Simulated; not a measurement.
**Field gradients of ZrO2 from run to run**

Cell of run 1: a measured structure from the Crystallography Open Database (COD).

```cif
data_ZrO2
_symmetry_space_group_name_H-M 'P2_1/c'
_symmetry_Int_Tables_number 14
_cell_length_a 5.0910
_cell_length_b 5.2093
_cell_length_c 5.2320
_cell_angle_alpha 90.000
_cell_angle_beta 98.706
_cell_angle_gamma 90.000
loop_
_atom_site_label
_atom_site_type_symbol
_atom_site_symmetry_multiplicity
_atom_site_Wyckoff_symbol
_atom_site_fract_x
_atom_site_fract_y
_atom_site_fract_z
Zr Zr 4 e 0.2761 0.0388 0.2080
O5 O 4 e 0.0775 0.3501 0.3278
O9 O 4 e 0.4449 0.7591 0.4870
```

One atom of each set is listed.

Relaxed positions (PBE, cell held):

Zr (0.2770, 0.0408, 0.2102)
O5 (0.0804, 0.3554, 0.3249)
O9 (0.4456, 0.7598, 0.4836)

All runs are DFT with the program (plane waves and PAW, scalar-relativistic unless spin–orbit coupling is named, Γ-centred meshes, Fermi–Dirac smearing where given) in this cell.

Run 1: PBE, gradients read without the response of the cores, atoms as given; 420 eV, 5×5×5 k-points, smearing 0.02 eV.
Run 2: PBE, gradients read without the response of the cores, atoms relaxed; 420 eV, 5×5×5 k-points, smearing 0.02 eV.
Run 3: r2SCAN, gradients read without the response of the cores, at the relaxed atoms; 500 eV, 5×5×5 k-points, smearing 0.02 eV.
Run 4: PBE with spin–orbit coupling, gradients read without the response of the cores, at the relaxed atoms; 420 eV, 5×5×5 k-points, smearing 0.02 eV.

```
run  Zr V_zz (η)  O5 V_zz (η)   O9 V_zz (η)
  1  6.35 (0.33)  1.34 (0.74)  -1.14 (0.73)
  2            ?            ?             ?
  3  6.66 (0.27)  1.36 (1.00)  -1.33 (0.75)
  4  6.61 (0.27)  1.37 (0.92)  -1.26 (0.79)
```

V_zz in 10²¹ V/m².

Problem. Estimate the row of run 2.

Solution. Zr: 6.60 (0.27); O5: 1.37 (0.92); O9: -1.26 (0.79). It lies nearest to run 4, from whose tensors on these sites it differs by 0.01 at most (largest principal value of the difference). Taken one at a time, the positions of the atoms (as given or relaxed) move the tensors on these sites by up to 1.10 (largest principal value of the change, on Zr), the functional (r2SCAN with its higher cutoff) by 0.09 (O9), spin–orbit coupling by 0.01.

In run 1 the atoms aren't at the calculated equilibrium (largest force 0.27 eV/Å). The cell isn't the equilibrium one in runs 1, 2, 4 (calculated pressure 9, 8, 8 GPa), and the entry's cell may itself be off.

Time and hardware: 4 timed runs behind this (inputs of 12 atoms) took 20 s to 2.6 min of wall time each, on one thread of Intel Xeon Platinum 8259CL (Skylake/Cascade Lake). Launch command: `dft run input.yaml --threads 1 --pin off --max-ram 3072MiB --backend cpu --events-out ev --progress --plain --runs-dir out`. The hosts were shared, and the program was a development build.
